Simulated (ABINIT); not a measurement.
# TiSi (Amm2) in ABINIT: a series of runs

The runs below take TiSi through relaxation of cell and atoms, with PBE, PBE+D3, PBE+D3(BJ), PBE+D2.

All numbers are computed with ABINIT 10.8.3 (patched build); they aren't measurements. Logs are shortened: lines on timing, memory, paths and dates and some standing lists are left out, and cuts for length are marked. The log counts tension as positive stress, the text compression.

## 1. Starting point

Symmetry: Amm2, No. 38, orthorhombic system. Conventional cell: a = 3.799 Å, b = 3.613 Å, c = 4.279 Å, α = 90.00°, β = 90.00°, γ = 90.00°. Ti (site symmetry mm2) has 8 Si at 2.62 to 2.90 Å and 4 Ti at 2.80 Å as nearest neighbours. Around Si (site symmetry mm2) lie 8 Ti at 2.62 to 2.90 Å and 4 Si at 2.80 Å.

The cell comes from a database or a generator and needn't be the stable form of this composition.

## 2. Relaxation of cell and atoms, PBE

File run.abi:

```
# Pseudopotentials
pp_dirpath "./"
pseudos "Ti.GGA_PBE-JTH.xml, Si.GGA_PBE-JTH.xml"

# Structure
acell 3.798949 2.8002737365 2.8002737365 Angstrom
rprim
     1.0000000000     0.0000000000     0.0000000000
     0.0000000000     0.6451858533     0.7640256637
     0.0000000000    -0.6451858533     0.7640256637
ntypat 2
znucl 22 14
natom 2
typat 1 2
xred
     0.0000000000     0.0448360000     0.0448360000
     0.5000000000     0.5566640000     0.5566640000
chkprim 0
chksymtnons 0
tolsym 1.0e-6

# Plane-wave basis
ecut 15.0
pawecutdg 30.0
pawxcdev 0

# k points
kptopt 1
ngkpt 7 10 10
nshiftk 1
shiftk 0.0 0.0 0.0

# Exchange and correlation
ixc 11

# Bands and occupations
nband 12
occopt 3
tsmear 0.00183747

# SCF cycle
nstep 100
tolvrs 1.0e-9

# Output
iomode 3
prtwf 0
prtden 0
prteig 0
prtebands 0
enunit 2

# Relaxation
ionmov 22
ntime 60
tolmxf 0.0002
optcell 2
dilatmx 1.08
ecutsm 0.5
```

Potentials or basis: JTH PAW PBE v2.0.

Run with:

```sh
$ abinit run.abi > log 2>&1
```

run.abo:

```text
.Version 10.8.3 of ABINIT
 Symmetries : space group Am m 2 (# 38); Bravais oC (1-face-center ortho.)
================================================================================
 Values of the parameters that define the memory need of the present run
     intxc =       0    ionmov =      22      iscf =      17    lmnmax =      18
     lnmax =       6     mgfft =      30  mpssoang =       3    mqgrid =    3001
     natom =       2  nloc_mem =       2    nspden =       1   nspinor =       1
    nsppol =       1      nsym =       4    n1xccc =       1    ntypat =       2
    occopt =       3   xclevel =       2
       mpw =         716          nfft =       12000          nkpt =         124
 PAW method is used; the additional fine FFT grid is defined by:
   mgfftf=        40    nfftf =     36000
================================================================================
================================================================================

--------------------------------------------------------------------------------
------------- Echo of variables that govern the present computation ------------
--------------------------------------------------------------------------------
 -outvars: echo values of preprocessed input variables --------
            acell      7.1789731763E+00  5.2917504396E+00  5.2917504396E+00 Bohr
              amu      4.78800000E+01  2.80855000E+01
          chkprim           0
      chksymtnons           0
          dilatmx      1.08000000E+00
             ecut      1.50000000E+01 Hartree
           ecutsm      5.00000000E-01 Hartree
           enunit           2
           ionmov          22
                       outvar_i_n : Printing only first  50 k-points.
              ixc          11
                       outvar_i_n : Printing only first  50 k-points.
         kptrlatt        7    0    0      0   10    0      0    0   10
          kptrlen      5.02528122E+01
            natom           2
            nband          12
            ngfft          30      20      20
          ngfftdg          40      30      30
             nkpt         124
            nstep         100
             nsym           4
            ntime          60
           ntypat           2
                       prtocc : prtvol=0, do not print more k-points.
           occopt           3
          optcell           2
        pawecutdg      3.00000000E+01 Hartree
         pawxcdev           0
           prtden           0
        prtebands           0
           prteig           0
            prtwf           0
            rprim      1.0000000000E+00  0.0000000000E+00  0.0000000000E+00
                       0.0000000000E+00  6.4518585330E-01  7.6402566370E-01
                       0.0000000000E+00 -6.4518585330E-01  7.6402566370E-01
          spgroup          38
           tolmxf      2.00000000E-04
           tolsym      1.00000000E-06
           tolvrs      1.00000000E-09
           tsmear      1.83747000E-03 Hartree
            typat      1  2
           useylm           1
                       outvars : Printing only first  50 k-points.
           xangst      0.0000000000E+00 -5.0671155238E-18  1.9185154024E-01
                       1.8994745000E+00  3.4913000401E-17  2.3819441028E+00
            xcart      0.0000000000E+00 -9.5754605884E-18  3.6254686788E-01
                       3.5894865881E+00  6.5976008991E-17  4.5012220016E+00
             xred      0.0000000000E+00  4.4836000000E-02  4.4836000000E-02
                       5.0000000000E-01  5.5666400000E-01  5.5666400000E-01
            znucl       22.00000   14.00000

================================================================================

 chkinp: Checking input parameters for consistency.

================================================================================
== DATASET  1 ==================================================================

--- !DatasetInfo
iteration_state: {dtset: 1, }
dimensions: {natom: 2, nkpt: 124, mband: 12, nsppol: 1, nspinor: 1, nspden: 1, mpw: 716, }
[... 41 lines left out ...]
    2     -0.00000000000000     0.00000000000000    -0.00002392372840
 frms,max,avg= 1.3812371E-05 2.3923728E-05   0.000E+00  0.000E+00  6.534E-07 h/b

 cartesian forces (eV/Angstrom) at end:
    1     -0.00000000000000    -0.00000000000000     0.00123020757700
    2     -0.00000000000000     0.00000000000000    -0.00123020757700
 frms,max,avg= 7.1026068E-04 1.2302076E-03   0.000E+00  0.000E+00  3.360E-05 e/A
 length scales=  7.220989931552  5.265661750662  5.265661750662 bohr
              =  3.821183309345  2.786468196883  2.786468196883 angstroms
 Fermi (or HOMO) energy (hartree) =   0.34203   Average Vxc (hartree)=  -0.42221
 Eigenvalues (hartree) for nkpt= 124  k points:
 kpt#   1, nband= 12, wtk=  0.00143, kpt=  0.0000  0.0000  0.0000 (reduced coord)
  -1.74021   -0.87352   -0.85816   -0.85412   -0.08786    0.25471    0.27934    0.30206
   0.40469    0.42949    0.45046    0.53442
      occupation numbers for kpt#   1
   2.00000    2.00000    2.00000    2.00000    2.00000    2.00000    2.00000    2.00000
   0.00000    0.00000    0.00000    0.00000
 prteigrs : prtvol=0 or 1, do not print more k-points.

 Fermi (or HOMO) energy (eV) =   9.30708   Average Vxc (eV)= -11.48894
 Eigenvalues (   eV  ) for nkpt= 124  k points:
 kpt#   1, nband= 12, wtk=  0.00143, kpt=  0.0000  0.0000  0.0000 (reduced coord)
 -47.35366  -23.76963  -23.35178  -23.24174   -2.39071    6.93088    7.60111    8.21942
  11.01224   11.68701   12.25770   14.54223
 prteigrs : prtvol=0 or 1, do not print more k-points.

--- !EnergyTerms
iteration_state     : {dtset: 1, itime: 6, icycle: 1, }
comment             : Components of total free energy in Hartree
kinetic             :  9.38978468611046E+00
hartree             :  1.44069352263986E+01
xc                  : -5.69151004337479E+00
Ewald energy        : -4.49896948203907E+01
psp_core            :  2.44494450483456E+00
local_psp           : -3.98532972688346E+01
PAW spherical_terms :  1.61754484278496E+00
internal            : -6.26752928724716E+01
'-kT*entropy'       : -3.21816474023503E-04
total_energy        : -6.26756146889456E+01
total_energy_eV     : -1.70549035950518E+03
...

--- !EnergyTermsDC
iteration_state     : {dtset: 1, itime: 6, icycle: 1, }
comment             : '"Double-counting" decomposition of free energy'
band_energy         : -7.09553561935619E+00
Ewald energy        : -4.49896948203907E+01
psp_core            :  2.44494450483456E+00
xc_dc               : -1.46938330766732E+01
PAW spherical_terms :  1.65882632673234E+00
internal            : -6.26752926848532E+01
'-kT*entropy'       : -3.21816474023503E-04
total_energy_dc     : -6.26756145013272E+01
total_energy_dc_eV  : -1.70549035439982E+03
...

--- !EnergyTermsWithPAWCore
iteration_state     : {dtset: 1, itime: 6, icycle: 1, }
comment             : 'Components of total free energy, including PAW core contributions'
Total energy        : -1.14388481424685E+03
Total energy DC     : -1.14388481405923E+03
Total energy (eV)   : -3.11266915013831E+04
Total energy DC (eV): -3.11266914962778E+04
...

 rms coord change=  4.7132E-03   atom, delta coord (reduced):
     1        0.000000000000      0.005772504664      0.005772504664
     2        0.000000000000     -0.005772504664     -0.005772504664

 Cartesian components of stress tensor (hartree/bohr^3)
  sigma(1 1)=  9.94832123E-07  sigma(3 2)=  0.00000000E+00
  sigma(2 2)=  3.10546075E-07  sigma(3 1)=  0.00000000E+00
  sigma(3 3)= -2.23185292E-07  sigma(2 1)=  0.00000000E+00

-Cartesian components of stress tensor (GPa)         [Pressure= -1.0613E-02 GPa]
- sigma(1 1)=  2.92689716E-02  sigma(3 2)=  0.00000000E+00
- sigma(2 2)=  9.13658098E-03  sigma(3 1)=  0.00000000E+00
- sigma(3 3)= -6.56633799E-03  sigma(2 1)=  0.00000000E+00

== END DATASET(S) ==============================================================
================================================================================

 -outvars: echo values of variables after computation  --------
            acell      7.2209899316E+00  5.2656617507E+00  5.2656617507E+00 Bohr
           etotal     -6.2675614501E+01
            fcart     -0.0000000000E+00 -3.8506850634E-22  2.3923728402E-05
                      -0.0000000000E+00  3.8506850634E-22 -2.3923728402E-05
            rprim      1.0000000000E+00  0.0000000000E+00  0.0000000000E+00
                       0.0000000000E+00  6.5019922873E-01  7.5976375470E-01
                       0.0000000000E+00 -6.5019922873E-01  7.5976375470E-01
           strten      9.9483212255E-07  3.1054607546E-07 -2.2318529190E-07
                       0.0000000000E+00  0.0000000000E+00  0.0000000000E+00
           xangst      0.0000000000E+00 -1.9316170609E-18  2.1428223273E-01
                       1.9105916547E+00  1.5324894545E-16  2.3325379874E+00
             xred      0.0000000000E+00  5.0608504664E-02  5.0608504664E-02
                       5.0000000000E-01  5.5089149534E-01  5.5089149534E-01
 Calculation completed.
```

Wall time 3.3 min (1 thread of Arm Neoverse V1, shared host); peak memory 0.13 GiB.

What came out:

| Quantity | Value |
| --- | --- |
| Free energy | -1705.4904 eV |
| Relaxed volume | 14.66 Å³/atom |
| Relaxed cell | a = 3.821 Å, b = 2.786 Å, c = 2.786 Å, α = 81.11°, β = 90.00°, γ = 90.00° |
| Space group after relaxing (to 0.05 Å) | Cmmm (No. 65) |
| Energy gained by relaxing | 1.2 meV/atom |
| Ionic steps | 6 |
| Pressure after relaxing | 0.0 GPa |
| Band gap on the k mesh | none (metal or under the smearing width) |
| Valence electrons inside the program's atomic spheres | Ti 10.28; Si 1.52 |

Step by step:
```
step  energy change (eV)  largest force (eV/Å)  pressure (GPa)  volume (Å³)
   1              0.0000                0.0444            0.13        29.37
   2             -0.0003                0.0437            0.03        29.38
   3             -0.0022                0.0208            0.28        29.24
   4             -0.0022                0.0050           -0.55        29.43
   5             -0.0025                0.0015           -0.06        29.32
   6             -0.0025                0.0012           -0.01        29.31
```

Final structure:
```xyz
2
Lattice="3.8212 0.0000 0.0000 0.0000 1.8118 2.1171 0.0000 -1.8118 2.1171" Properties=species:S:1:pos:R:3 pbc="T T T"
Ti    0.0000    0.0000    0.2143
Si    1.9106    0.0000    2.3325
```

Levels at points of the mesh, in eV from the Fermi level:
| k point | band 4 | band 5 | band 6 | band 7 | band 8 | band 9 | band 10 | band 11 | band 12 |
| --- | --- | --- | --- | --- | --- | --- | --- | --- | --- |
| (0.00, 0.00, 0.00) | -32.55 | -11.70 | -2.38 | -1.71 | -1.09 | 1.71 | 2.38 | 2.95 | 5.24 |
| (0.00, 0.50, 0.00) | -32.56 | -7.59 | -6.29 | -2.85 | -0.81 | 1.73 | 2.37 | 4.25 | 4.83 |
| (0.00, 0.50, 0.50) | -32.94 | -5.75 | -3.72 | -1.46 | -1.21 | -0.82 | -0.27 | 2.86 | 3.13 |

## 3. Relaxation of cell and atoms, PBE+D3

Edit run.abi of step 2 so:

```diff
@@ -34,2 +34,3 @@
 ixc 11
+vdw_xc 6
```

Potentials or basis: JTH PAW PBE v2.0.

Run with:

```sh
$ abinit run.abi > log 2>&1
```

It took 3.6 min on 1 thread of Arm Neoverse V1, shared host; peak memory 0.13 GiB.

The run converged. Its results:

```
Free energy                                           : -1706.2691 eV
Relaxed volume                                        : 14.05 Å³/atom
Relaxed cell                                          : a = 3.808 Å, b = 2.731 Å, c = 2.731 Å, α = 81.81°, β = 90.00°, γ = 90.00°
Space group after relaxing (to 0.05 Å)                : Cmmm (No. 65)
Energy gained by relaxing                             : 12.9 meV/atom
Ionic steps                                           : 6
Pressure after relaxing                               : 0.0 GPa
Band gap on the k mesh                                : none (metal or under the smearing width)
Valence electrons inside the program's atomic spheres : Ti 10.34; Si 1.53
```

The path:
```
step  energy change (eV)  largest force (eV/Å)  pressure (GPa)  volume (Å³)
   1              0.0000                0.0392           -5.05        29.37
   2             -0.0122                0.0438           -3.11        28.92
   3             -0.0226                0.0371            0.37        28.14
   4             -0.0243                0.0252            0.45        28.09
   5             -0.0258                0.0001           -0.02        28.10
   6             -0.0258                0.0001            0.00        28.10
```

Final structure:
```yaml
crystal:
  lattice:
    - [3.80767, 0.00000, 0.00000]
    - [0.00000, 1.78806, 2.06369]
    - [0.00000, -1.78806, 2.06369]
  atoms:
    - { symbol: Ti, position: [0.00000, 0.05075, 0.05075] }
    - { symbol: Si, position: [0.50000, 0.55075, 0.55075] }
```

Levels at points of the mesh, in eV from the Fermi level:
| k point | band 4 | band 5 | band 6 | band 7 | band 8 | band 9 | band 10 | band 11 | band 12 |
| --- | --- | --- | --- | --- | --- | --- | --- | --- | --- |
| (0.00, 0.00, 0.00) | -32.42 | -12.02 | -2.56 | -1.91 | -1.22 | 1.83 | 2.48 | 3.20 | 5.61 |
| (0.00, 0.50, 0.00) | -32.44 | -7.67 | -6.54 | -3.08 | -0.85 | 1.80 | 2.52 | 4.50 | 4.83 |
| (0.00, 0.50, 0.50) | -32.86 | -5.77 | -3.77 | -1.58 | -1.30 | -0.97 | -0.38 | 3.00 | 3.21 |

Caveat: pairwise dispersion overbinds metals, which lowers pressure and volume.

## 4. Relaxation of cell and atoms, PBE+D3(BJ)

Edit run.abi of step 3 so:

```diff
@@ -34,3 +34,3 @@
 ixc 11
-vdw_xc 6
+vdw_xc 7
```

Run with:

```sh
$ abinit run.abi > log 2>&1
```

It took 3.5 min on 1 thread of Arm Neoverse V1, shared host; peak memory 0.13 GiB.

Results (log left out):

```yaml
Free_energy: -1706.6422 eV
Relaxed_volume: 13.92 Å³/atom
Relaxed_cell: a = 3.794 Å, b = 2.722 Å, c = 2.722 Å, α = 82.17°, β = 90.00°, γ = 90.00°
Space_group_after_relaxing_to_0.05_Å: Cmmm (No. 65)
Energy_gained_by_relaxing: 17.7 meV/atom
Ionic_steps: 6
Pressure_after_relaxing: 0.0 GPa
Band_gap_on_the_k_mesh: none (metal or under the smearing width)
Valence_electrons_inside_the_program's_atomic_spheres: Ti 10.36; Si 1.54
```

Step by step:
```tsv
step	energy change (eV)	largest force (eV/Å)	pressure (GPa)	volume (Å³)
1	0.0000	0.0433	-6.21	29.37
2	-0.0179	0.0491	-3.79	28.81
3	-0.0312	0.0405	0.38	27.92
4	-0.0331	0.0272	0.44	27.87
5	-0.0353	0.0002	-0.01	27.84
6	-0.0353	0.0004	-0.01	27.84
```

Final structure:
```
Ti Si
1.0
     3.79365    0.00000    0.00000
     0.00000    1.78883    2.05150
     0.00000   -1.78883    2.05150
Ti Si
1 1
Direct
  0.00000 0.05079 0.05079
  0.50000 0.55071 0.55071
```

Levels at points of the mesh, in eV from the Fermi level:
| k point | band 6 | band 7 | band 8 | band 9 | band 10 | band 11 |
| --- | --- | --- | --- | --- | --- | --- |
| (0.00, 0.00, 0.00) | -2.60 | -1.92 | -1.27 | 1.84 | 2.48 | 3.24 |
| (0.00, 0.50, 0.00) | -6.61 | -3.13 | -0.86 | 1.77 | 2.54 | 4.54 |
| (0.00, 0.50, 0.50) | -3.78 | -1.66 | -1.33 | -1.00 | -0.43 | 3.03 |

Caveat: pairwise dispersion overbinds metals, which lowers pressure and volume.

## 5. Relaxation of cell and atoms, PBE+D2

Edit run.abi of step 4 so:

```diff
@@ -34,3 +34,3 @@
 ixc 11
-vdw_xc 7
+vdw_xc 5
```

Run with:

```sh
$ abinit run.abi > log 2>&1
```

Run time: 3.4 min. Hardware: 1 thread of Arm Neoverse V1, shared host; peak memory 0.13 GiB.

It converged, with:

| Property | Result |
| --- | --- |
| Free energy | -1706.0421 eV |
| Relaxed volume | 14.39 Å³/atom |
| Relaxed cell | a = 3.786 Å, b = 2.776 Å, c = 2.776 Å, α = 80.51°, β = 90.00°, γ = 90.00° |
| Space group after relaxing (to 0.05 Å) | Cmmm (No. 65) |
| Energy gained by relaxing | 2.6 meV/atom |
| Ionic steps | 6 |
| Pressure after relaxing | 0.0 GPa |
| Band gap on the k mesh | none (metal or under the smearing width) |
| Valence electrons inside the program's atomic spheres | Ti 10.31; Si 1.53 |

Step by step:
```tsv
step	energy change (eV)	largest force (eV/Å)	pressure (GPa)	volume (Å³)
1	0.0000	0.0262	-2.40	29.37
2	-0.0027	0.0283	-1.48	29.15
3	-0.0046	0.0262	0.04	28.81
4	-0.0049	0.0216	0.12	28.78
5	-0.0053	0.0012	0.05	28.76
6	-0.0053	0.0008	0.00	28.78
```

Final structure:
```xyz
2
Lattice="3.7858 0.0000 0.0000 0.0000 1.7939 2.1187 0.0000 -1.7939 2.1187" Properties=species:S:1:pos:R:3 pbc="T T T"
Ti    0.0000    0.0000    0.2160
Si    1.8929    0.0000    2.3328
```

Levels at points of the mesh, in eV from the Fermi level:
| k point | band 4 | band 5 | band 6 | band 7 | band 8 | band 9 | band 10 | band 11 | band 12 |
| --- | --- | --- | --- | --- | --- | --- | --- | --- | --- |
| (0.00, 0.00, 0.00) | -32.48 | -11.77 | -2.39 | -1.63 | -1.07 | 1.73 | 2.46 | 2.97 | 5.32 |
| (0.00, 0.50, 0.00) | -32.50 | -7.59 | -6.35 | -2.86 | -0.85 | 1.81 | 2.41 | 4.37 | 4.94 |
| (0.00, 0.50, 0.50) | -32.88 | -5.82 | -3.81 | -1.35 | -1.26 | -0.84 | -0.24 | 3.07 | 3.21 |

Caveat: pairwise dispersion overbinds metals, which lowers pressure and volume.

## 6. For comparison

An earlier run on the cell as given: functional PBEsol; potentials or basis PseudoDojo NC SR PBEsol v0.4.1 standard; cutoff 1143 eV; k mesh 7 × 10 × 10; occupations fermi-dirac, width 0.05 eV; no spin polarisation.

* Pressure: -4.5 GPa
* Largest force: 0.042 eV/Å
* Band gap on the k mesh: none (metal or under the smearing width)
* Valence electrons inside the program's atomic spheres: Ti 9.59; Si 1.74

## 7. Summary

```tsv
task	level	potentials or basis	cell	cutoff (eV)	cell freedom (optcell)	cutoff smearing ecutsm (Ha)	optimiser (ionmov)	force stop (Ha/bohr)	fine-grid cutoff	gap on the mesh (eV)	pressure (GPa)	relaxed volume (Å³/atom)
relaxation of cell and atoms	PBE	JTH PAW PBE v2.0	relaxed	408	2	0.5	22	0.0002	816.342 eV	none	0.0	14.66
relaxation of cell and atoms	PBE+D3	JTH PAW PBE v2.0	relaxed	408	2	0.5	22	0.0002	816.342 eV	none	0.0	14.05
relaxation of cell and atoms	PBE+D3(BJ)	JTH PAW PBE v2.0	relaxed	408	2	0.5	22	0.0002	816.342 eV	none	0.0	13.92
relaxation of cell and atoms	PBE+D2	JTH PAW PBE v2.0	relaxed	408	2	0.5	22	0.0002	816.342 eV	none	0.0	14.39
single point	PBEsol	PseudoDojo NC SR PBEsol v0.4.1 standard	as given	1143	-	-	-	-	-	none	-4.5	-
```

Alike in all rows: no spin polarisation; k mesh 7 × 10 × 10; smearing fermi-dirac 0.05 eV.

Caveats: pairwise dispersion overbinds metals, which lowers pressure and volume (some runs).

Total energies depend on the potentials used, so only differences within one code and one set of settings carry meaning.
